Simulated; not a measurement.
NaTiO2: the effect of functional

Crystal: NaTiO2.

```
Ti Na O
1.0
     1.47584    0.85207    5.28883
    -1.47584    0.85207    5.28883
     0.00000   -1.70415    5.28883
Ti Na O
1 1 2
Direct
  0.50000 0.50000 0.50000
  0.00000 0.00000 0.00000
  0.23620 0.23620 0.23620
  0.76380 0.76380 0.76380
```

The cell comes from a database or a generator and needn't be the stable form of this composition.

The cell isn't the ideal one: volume scaled by 0.94.

Alike in all runs:

```yaml
Program: an electronic-structure code
Task: single point
Potentials_or_basis: all-electron LAPW, scalar-relativistic
Basis_error_allowed: 0.002 eV/atom
k_mesh: 10 × 10 × 10
Occupations: fermi-dirac, width 0.05 eV
Spin: no spin polarisation
```

```csv
functional,cutoff,pressure (GPa),largest force (eV/Å)
LDA,352 eV (chosen from the basis error),0.7,0.41
PBEsol,354 eV (chosen from the basis error),?,?
r2SCAN,353 eV (chosen from the basis error),9.1,0.70
```

Task: What does the run with functional PBEsol give?

Result: Pressure 7.1 GPa; largest force 0.58 eV/Å.

Caveats: an odd number of electrons without spin polarisation forces a metal; a magnetic or distorted state may lie lower.

Wall times with 4 atoms in the input: LDA single point, 33 s; PBEsol single point, 33 s; r2SCAN single point, 37 s. They ran on 2 threads of Arm Neoverse V1. The times give a sense of scale, and aren't a controlled comparison. The hosts were shared with other jobs. The program was a development build.
